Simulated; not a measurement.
Structures of TiH₂: which is lowest?

Plane-wave DFT with scalar-relativistic PAW potentials, cutoff 420 eV, Γ-centred meshes chosen by cell and gap, Gaussian smearing with energies taken to zero width. Every cell was relaxed (cell and atoms) in a run of its own, within the symmetry of its start. Functional: PBEsol.

Relaxed structures (starts from databases or built by putting these elements on another compound's sites):
A. Fm-3m, 3 atoms in the computed cell, a = 4.376 Å; sites (symmetry × multiplicity) Ti m-3m × 4, H -43m × 8; start: database
B. I4/mmm, 3 atoms in the computed cell, a = 3.176 Å, c = 4.140 Å; sites (symmetry × multiplicity) Ti 4/mmm × 2, H -4m2 × 4; start: database

Task: Rank them by energy. Could pressure change the order?

Result:
| structure | group | E − E(lowest) (meV/atom) | V (Å³/atom) | gap on mesh (eV) |
| --- | --- | --- | --- | --- |
| B | I4/mmm | 0.0 | 6.96 | 0.00 |
| A | Fm-3m | 2.6 | 6.98 | 0.00 |

B and A are level within the 5 meV/atom that separate runs leave open. The two lowest differ in volume by under 3 %, too little for a first-order estimate of what pressure does to that pair (other pairs aren't weighed here). Other structures may lie lower than all of these, and vibrations aren't counted.

Of two timed runs behind this (PBEsol cell relaxation; inputs of 3 atoms), the shorter needed 12 s of wall time and the longer 42 s, on one thread (processor not recorded). The program was a development build.
